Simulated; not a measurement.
SrSi: the effect of target pressure

SrSi:

```
Sr Si
1.0
     2.41500   -5.66500    0.00000
     2.41500    5.66500    0.00000
     0.00000    0.00000    4.04000
Sr Si
2 2
Direct
  0.36000 0.64000 0.25000
  0.64000 0.36000 0.75000
  0.06600 0.93400 0.25000
  0.93400 0.06600 0.75000
```

Alike in all runs:

- Program: an electronic-structure code
- Task: relaxation of cell and atoms
- Functional: PBEsol
- Potentials or basis: built-in PAW
- Cutoff: 420 eV (not typed: the program's choice for these potentials)
- k mesh: 6 × 6 × 7
- Occupations: fermi-dirac, width 0.05 eV
- Spin: no spin polarisation

Each run relaxes the cell or the atoms first.

```tsv
target pressure	relaxed volume (Å³/atom)
0 GPa	26.74
2 GPa	25.73
5 GPa	24.50
10 GPa	22.94
20 GPa	?
30 GPa	18.84
```

Problem. What does the run with target pressure 20 GPa give?

Solution. Relaxed volume 20.73 Å³/atom.

Worked out: In Murnaghan's law V^(-B') rises as a straight line in P. The other rows fit best with B' = 2.6, V0 = 26.71 Å³/atom and B0 = 53 GPa, which gives 20.52 Å³/atom at 20 GPa, against the run's 20.73.

Caveats: the plane-wave basis is chosen anew once the cell has moved, so the energies of steps on either side of that aren't comparable; the PAW data sets come from PBE, with cores solved anew for the run's functional, which leaves a small shift of forces and pressure; the volume moved by over 15 % (some runs).

Time and hardware: 6 timed runs behind this (PBEsol cell relaxation; inputs of 4 atoms) needed 7.7 to 15 s of wall time each (median 9 s), on 2 threads of Intel Xeon 6975P-C (Granite Rapids). Launch command: `dft run input.yaml --threads 2 --pin off --max-ram 5632MiB --backend cpu --events-out ev --progress --plain --runs-dir out`. The hosts were shared with other jobs. The program was a development build.
